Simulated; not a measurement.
**Stiffness of ZnSe from strained cells**

```xyz
2
Lattice="0.0000 2.8338 2.8338 2.8338 0.0000 2.8338 2.8338 2.8338 0.0000" Properties=species:S:1:pos:R:3 pbc="T T T"
Zn    0.0000    0.0000    0.0000
Se    4.2507    4.2507    4.2507
```

Atom numbers follow the list: Zn1, Se2.

The geometry is COD entry 9008857, unchecked; take it as a test cell.

Method: DFT, LDA, all-electron LAPW, scalar-relativistic.

Sampling and basis: a Γ-centred 8×8×8 k mesh, Fermi–Dirac smearing of 0.03 eV, basis error target 1 meV/atom, no spin polarisation.

The unstrained cell is at -3.37 GPa. Large strains and very small stresses are left out. Each strain is applied once, with fractional coordinates held (clamped ions), and σ below is the change of stress, positive in tension. One finite strain gives stress–strain coefficients at this pressure with an error of the order of the strain times third-order constants, a few per cent for each per cent of strain.

**Question.** Estimate the stiffness probed by this change, and the stress that it gives: equal xy, yz and zx engineering shear strains of -1 %.

**Answer.** σxy = -0.55 GPa and γxy = 2εxy = -0.0100, so C44 (clamped ions) = σxy/γxy = 55 GPa.

**Question.** Estimate the stiffness probed by this change, and the stress that it gives: equal xy, yz and zx engineering shear strains of +1 %.

**Answer.** σxy = 0.53 GPa and γxy = 2εxy = 0.0100, so C44 (clamped ions) = σxy/γxy = 53 GPa.

**Question.** The two estimates of C44 (clamped ions) differ. Why, and which value is best?

**Answer.** Finite strains add third-order terms, which change sign with the strain; interpolating the two linearly to zero strain gives 54 GPa, the better value.

Run times: 3 timed runs behind this (inputs of 2 atoms) took 12 to 66 s of wall time each, on one thread of various Arm Neoverse and Intel Xeon processors. Launch command: `dft run input.yaml --threads 1 --pin off --max-ram 3072MiB --backend cpu --events-out ev --progress --plain --runs-dir out`. The hosts were shared, so the times are rough. The program was a development build.
